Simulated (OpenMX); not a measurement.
WN2 under changes of volume

One of the cells (13.444 Å³/atom); the others are scaled copies at fixed shape and fractional positions:

```xyz
3
Lattice="1.4546 0.8398 5.5029 -1.4546 0.8398 5.5029 0.0000 -1.6796 5.5029" Properties=species:S:1:pos:R:3 pbc="T T T"
W     0.0000    0.0000    0.0000
N     0.0000    0.0000   13.5866
N     0.0000    0.0000    2.9220
```

```yaml
Program: OpenMX 3.8.5
Functional: PBE
Potentials_or_basis: OpenMX 2013 PBE set, W7.0-s3p2d2f1, N6.0-s2p2d1, fixed grid of 30 × 30 × 30 points
k_mesh: 11 × 11 × 11
Occupations: fermi-dirac, width 0.05 eV
Spin: no spin polarisation
```

```tsv
volume (Å³/atom)	energy over the lowest point (meV/atom)	largest force (eV/Å)
12.390	0.00	0.807
12.653	15.05	0.709
12.917	34.48	0.629
13.444	84.65	0.488
13.708	?	?
13.971	147.31	0.368
```

**Question.** What does the run at 13.708 Å³/atom give?

**Answer.** Energy over the lowest point 114.62 meV/atom; largest force 0.429 eV/Å.

Worked out: A Birch-Murnaghan fit of order 3 (a polynomial in V^(-2/3)) to the other rows has no minimum within the range. It gives 114.64 meV/atom at 13.708 Å³/atom, against the run's 114.62.

Energies are extrapolated to zero smearing.

Caveats: the basis of atomic orbitals isn't converged, which shifts pressures, moduli and gaps.

Run times: 6 timed runs behind this (PBE single point; inputs of 3 atoms) needed 3 to 3.7 min of wall time each (median 3.2 min), on one thread of AMD EPYC 7R43 (Zen 3). Launch command: `openmx WN2.dat -nt 1 > WN2.std`. The hosts were shared with other jobs, which can slow a run.
